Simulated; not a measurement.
# BN: the effect of functional

Crystal: BN.

```
CELL_PARAMETERS angstrom
2.60403 0.00000 0.00000
-1.30201 2.25516 0.00000
0.00000 0.00000 4.30976
ATOMIC_POSITIONS crystal
N 0.33333 0.66667 0.12528
N 0.66667 0.33333 0.62528
B 0.33333 0.66667 0.49972
B 0.66667 0.33333 0.99972
```

Measurements of this composition are mostly on another form, of space group No. 194.

The cell isn't the ideal one: volume scaled by 1.06.

Alike in all runs:

```yaml
Program: an electronic-structure code
Task: single point
Potentials_or_basis: all-electron LAPW, scalar-relativistic
Basis_error_allowed: 0.002 eV/atom
k_mesh: 12 × 12 × 6
Occupations: fermi-dirac, width 0.05 eV
Spin: no spin polarisation
```

**Question.** One run gave: gap on the mesh 5.06 eV; pressure -24.9 GPa; largest force 0.06 eV/Å. Which functional did it use?
A. r2SCAN
B. LDA
C. PBEsol

**Answer.** C.

```tsv
functional	cutoff	gap on the mesh (eV)	pressure (GPa)	largest force (eV/Å)
LDA	395 eV (chosen from the basis error)	5.05	-32.0	0.06
PBEsol	393 eV (chosen from the basis error)	5.06	-24.9	0.06
r2SCAN	392 eV (chosen from the basis error)	5.80	-24.2	0.07
```

A k mesh can miss the band edges.

Wall times with 4 atoms in the input: LDA single point, 13 s; r2SCAN single point, 14 s. They ran on 2 threads of Arm Neoverse V1. Each time covers all that its run computed. The hosts were shared, so the times are rough. The program was a development build.
